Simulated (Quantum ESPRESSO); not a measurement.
Crystal: As.

```
CELL_PARAMETERS angstrom
1.88080 1.08588 3.51406
-1.88080 1.08588 3.51406
0.00000 -2.17176 3.51406
ATOMIC_POSITIONS crystal
As 0.22600 0.22600 0.22600
As 0.77400 0.77400 0.77400
```

Base run:

| Item | Value |
| --- | --- |
| Program | Quantum ESPRESSO 7.5 |
| Functional | PBE0 |
| Potentials or basis | SG15 PBE 1.2 |
| Cutoff | 952 eV |
| Density cutoff | 3810 eV |
| k mesh | 5 × 5 × 5 |
| Occupations | fermi-dirac, width 0.05 eV |
| Spin | no spin polarisation |

Its results: band gap on the k mesh 0.65 eV, indirect (least direct gap 1.05 eV).

The run is repeated on the same cell with these changes: k mesh from 5 × 5 × 5 to 6 × 6 × 6; q mesh for exact exchange from 5 × 5 × 5 to 6 × 6 × 6. What comes out?

Band gap on the k mesh none (metal or under the smearing width).

Caveats: an odd mesh through Γ misses points on the zone boundary, where band edges often lie (some runs).

Cost: of two timed runs behind this (PBE0 single point; inputs of 2 atoms), the shorter took 15 min of wall time and the longer 22 min, on 2 to 4 MPI ranks of Arm Neoverse V1 or Intel Xeon at 2.5 GHz (Skylake/Cascade Lake). The hosts were shared, so the times are rough.
